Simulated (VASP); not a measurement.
Set up this calculation in VASP 6.6.1, as the native input.

- Task: single point
- Functional: PBE
- Potentials or basis: VASP PAW PBE potentials, release 64 (Sc_sv, S)
- Cutoff: 520 eV
- k mesh: 16 × 16 × 16
- Occupations: gaussian, width 0.05 eV
- Spin: no spin polarisation
- Dipole correction: no
- Further INCAR settings: ALGO = Normal; EDIFF = 1e-06; NBANDS = 16

The structure of ScS lies in POSCAR:

```
ScS
1.0
    0.0000000000      2.5830000000      2.5830000000
    2.5830000000      0.0000000000      2.5830000000
    2.5830000000      2.5830000000      0.0000000000
Sc S
1 1
Direct
    0.5000000000      0.5000000000      0.5000000000
    0.0000000000      0.0000000000      0.0000000000
```

One way to write it, as run:

INCAR

```
SYSTEM = ScS
PREC = Accurate ; ENCUT = 520
EDIFF = 1E-6 ; ISMEAR = 0
SIGMA = 0.05 ; LREAL = .False.
LASPH = .True. ; NELM = 100
ALGO = Normal ; ISIF = 2
LWAVE = .False. ; LCHARG = .False.
GGA = PE ; NBANDS = 16
```

KPOINTS

```
Automatic mesh
0
Gamma
  16 16 16
  0 0 0
```

Potentials or basis: VASP PAW PBE potentials, release 64 (Sc_sv, S).

Command:

```console
$ cat potpaw_PBE.64/Sc_sv/POTCAR potpaw_PBE.64/S/POTCAR > POTCAR
$ mpirun -np 1 vasp_std > vasp.out
```

Results of the run:

The pressure is 3.4 GPa. The band gap on the k mesh is none (metal or under the smearing width).

Wall time 62 s on 1 thread of Intel(R) Xeon(R) Platinum 8259CL CPU @ 2.50GHz (Skylake/Cascade Lake), on a shared host, peak memory 0.21 GiB.
